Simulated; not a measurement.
Sr2HN:

```
Sr N H
1.0
     1.90675    1.10086    6.30226
    -1.90675    1.10086    6.30226
     0.00000   -2.20172    6.30226
Sr N H
2 1 1
Direct
  0.23874 0.23874 0.23874
  0.76126 0.76126 0.76126
  0.50000 0.50000 0.50000
  0.00000 0.00000 0.00000
```

The cell comes from a database or a generator and needn't be the stable form of this composition.

Program: an electronic-structure code. Alike in all runs: task single point; level HSE06 form with a typed share of exact exchange; potentials or basis built-in PAW; no spin polarisation; cell as given; k mesh 4 × 4 × 4; cutoff (eV) 420; smearing fermi-dirac 0.05 eV; the mesh is coarse, so values aren't converged.

Problem. Order these runs on this cell by their band gap on the k mesh, lowest first.
A. screening (1/Å) 0.2; share of exact exchange 0.2
B. screening (1/Å) 0.2; share of exact exchange 0.1
C. screening (1/Å) 0.15; share of exact exchange 0.25
D. screening (1/Å) 0.4; share of exact exchange 0.25
E. screening (1/Å) 0.2; share of exact exchange 0.5

Solution. B (2.17 eV), D (2.33 eV), A (2.53 eV), C (2.85 eV), E (3.70 eV).

Caveats: all runs use coarse meshes.

A k mesh can miss the band edges.

Runs at the PBE level aren't shown here.

Run times: 5 timed runs behind this (inputs of 4 atoms) took 30 to 50 s of wall time each (median 37 s), on 2 threads of Intel Xeon at 2.7 GHz. Launch command: `dft run input.yaml --threads 2 --pin off --max-ram 5632MiB --backend cpu --events-out ev --progress --plain --runs-dir out`. The hosts were shared, and the program was a development build.
